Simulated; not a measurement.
Geometry optimisation: input, command and trajectory.

```yaml
crystal:
  lattice:
    - [12.3, 0.0, 0.0]
    - [0.0, 15.3, 0.0]
    - [0.0, 0.0, 14.5]
  atoms:
    - { symbol: Ga, position: [0.5001055963, 0.3974958438, 0.4664021243] }
    - { symbol: Ga, position: [0.4998944037, 0.6025041562, 0.5335978757] }
    - { symbol: Cl, position: [0.3660878021, 0.4999124266, 0.5000438707] }
    - { symbol: Cl, position: [0.6339121979, 0.5000875734, 0.4999561293] }
    - { symbol: Cl, position: [0.4998391933, 0.7000287504, 0.4276836048] }
    - { symbol: Cl, position: [0.5001608067, 0.2999712496, 0.5723163952] }
    - { symbol: Cl, position: [0.4999442599, 0.6345845907, 0.6759746723] }
    - { symbol: Cl, position: [0.5000557401, 0.3654154093, 0.3240253277] }
basis:
  ecutwfc: 420
kpoints:
  mp_grid: { grid: [1, 1, 1] }
hamiltonian:
  xc: pbe
  dispersion: d3bj
scf:
  occupations: { method: gaussian, width: 0.01 }
output:
  forces: true
  eigenvalues: true
relax:
  adjacent_minimum: "off"
  f_tol: 0.01
  max_steps: 60
```

```bash
dft run input.yaml --threads 2 --pin off --max-ram 5120MiB --backend cpu --events-out ev --progress --plain --runs-dir out
```

Level of theory: DFT PBE+D3(BJ), scalar-relativistic, plane waves, PAW.

Of 4 frames 4 are shown, positions in Å and forces in eV/Å; the SCF threshold varies from step to step.

```xyz
8
Lattice="12.3000 0.0000 0.0000 0.0000 15.3000 0.0000 0.0000 0.0000 14.5000" Properties=species:S:1:pos:R:3:forces:R:3 pbc="T T T" step=1 free_energy_over_end_meV_per_atom=1.32
Ga    6.1513    6.0817    6.7628   -0.0010   -0.2520    0.2030
Ga    6.1487    9.2183    7.7372    0.0010    0.2520   -0.2030
Cl    4.5029    7.6487    7.2506   -0.1950    0.0000    0.0000
Cl    7.7971    7.6513    7.2494    0.1950    0.0000    0.0000
Cl    6.1480   10.7104    6.2014   -0.0010   -0.1260    0.1400
Cl    6.1520    4.5896    8.2986    0.0010    0.1260   -0.1400
Cl    6.1493    9.7091    9.8016    0.0000   -0.0290    0.0350
Cl    6.1507    5.5909    4.6984    0.0000    0.0290   -0.0350
8
Lattice="12.3000 0.0000 0.0000 0.0000 15.3000 0.0000 0.0000 0.0000 14.5000" Properties=species:S:1:pos:R:3:forces:R:3 pbc="T T T" step=2 free_energy_over_end_meV_per_atom=0.30
Ga    6.1512    6.0917    6.7841   -0.0010   -0.1510    0.0660
Ga    6.1488    9.2083    7.7159    0.0010    0.1510   -0.0660
Cl    4.4754    7.6488    7.2505   -0.0030    0.0000    0.0000
Cl    7.8246    7.6512    7.2495    0.0030    0.0000    0.0000
Cl    6.1479   10.7007    6.1942    0.0000   -0.0470    0.0440
Cl    6.1521    4.5993    8.3058    0.0000    0.0470   -0.0440
Cl    6.1493    9.6745    9.7879    0.0000   -0.0150    0.0260
Cl    6.1507    5.6255    4.7121    0.0000    0.0150   -0.0260
8
Lattice="12.3000 0.0000 0.0000 0.0000 15.3000 0.0000 0.0000 0.0000 14.5000" Properties=species:S:1:pos:R:3:forces:R:3 pbc="T T T" step=3 free_energy_over_end_meV_per_atom=0.02
Ga    6.1511    6.0777    6.7892   -0.0010   -0.0150   -0.0020
Ga    6.1489    9.2223    7.7108    0.0010    0.0150    0.0020
Cl    4.4806    7.6489    7.2504    0.0050    0.0000    0.0000
Cl    7.8194    7.6511    7.2496   -0.0050    0.0000    0.0000
Cl    6.1478   10.7115    6.1942    0.0000    0.0030   -0.0060
Cl    6.1522    4.5885    8.3058    0.0000   -0.0030    0.0060
Cl    6.1493    9.6735    9.7880    0.0000   -0.0090   -0.0010
Cl    6.1507    5.6265    4.7120    0.0000    0.0090    0.0010
8
Lattice="12.3000 0.0000 0.0000 0.0000 15.3000 0.0000 0.0000 0.0000 14.5000" Properties=species:S:1:pos:R:3:forces:R:3 pbc="T T T" step=4 free_energy_over_end_meV_per_atom=0.00
Ga    6.1510    6.0752    6.7917    0.0000   -0.0030    0.0000
Ga    6.1490    9.2248    7.7083    0.0000    0.0030    0.0000
Cl    4.4818    7.6489    7.2504   -0.0010    0.0000    0.0000
Cl    7.8182    7.6511    7.2496    0.0010    0.0000    0.0000
Cl    6.1477   10.7135    6.1913    0.0000    0.0010    0.0000
Cl    6.1523    4.5865    8.3087    0.0000   -0.0010    0.0000
Cl    6.1493    9.6681    9.7871    0.0000    0.0000    0.0010
Cl    6.1507    5.6319    4.7129    0.0000    0.0000   -0.0010
```

Time: 17 s on 2 threads of INTEL(R) XEON(R) PLATINUM 8581C CPU @ 2.10GHz (Emerald Rapids), with other jobs on the host, peak memory 1.4 GiB.